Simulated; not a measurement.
The system is CrCuSe2.

```
Se Cu Cr
1.0
     1.83800    1.06117    6.45667
    -1.83800    1.06117    6.45667
     0.00000   -2.12234    6.45667
Se Cu Cr
2 1 1
Direct
  0.26100 0.26100 0.26100
  0.73900 0.73900 0.73900
  0.85600 0.85600 0.85600
  0.00000 0.00000 0.00000
```

Base run:

```yaml
Program: an electronic-structure code
Functional: PBEsol
Potentials_or_basis: built-in PAW
Cutoff: 420 eV
Density_cutoff: 1680 eV
k_mesh: 9 × 9 × 9
Occupations: fermi-dirac, width 0.05 eV
Spin: collinear spin, ferromagnetic start
Starting_moments: "[0.0, 0.0, 0.6, 3.0] μB"
```

Its results: pressure -2.7 GPa; net moment 3.00 μB per cell; site moments Se -0.03, -0.07; Cu -0.01; Cr +2.81 μB; largest force 0.807 eV/Å.

Problem. The run is repeated on the same cell with these changes: functional from PBEsol to LDA. What comes out?

Solution. Pressure -5.9 GPa; net moment 2.99 μB per cell; site moments Se -0.02, -0.06; Cu +0.00; Cr +2.77 μB; largest force 0.816 eV/Å.

LDA binds more tightly than PBEsol, so the same cell stands under less pressure.

Caveats: only a ferromagnetic start was run, and an antiferromagnetic order may lie lower in energy; the PAW data sets come from PBE, with cores solved anew for the run's functional, which leaves a small shift of forces and pressure.

Not every run made on this cell is shown here.

Wall time of the runs with 4 atoms in the input: PBEsol band structure, 46 s on 2 threads of Intel Xeon 6975P-C (Granite Rapids); LDA band structure, 93 s on 2 threads of Intel Xeon at 2.7 GHz. Each time covers all that its run computed. The hosts were shared, so the times are rough. The program was a development build.
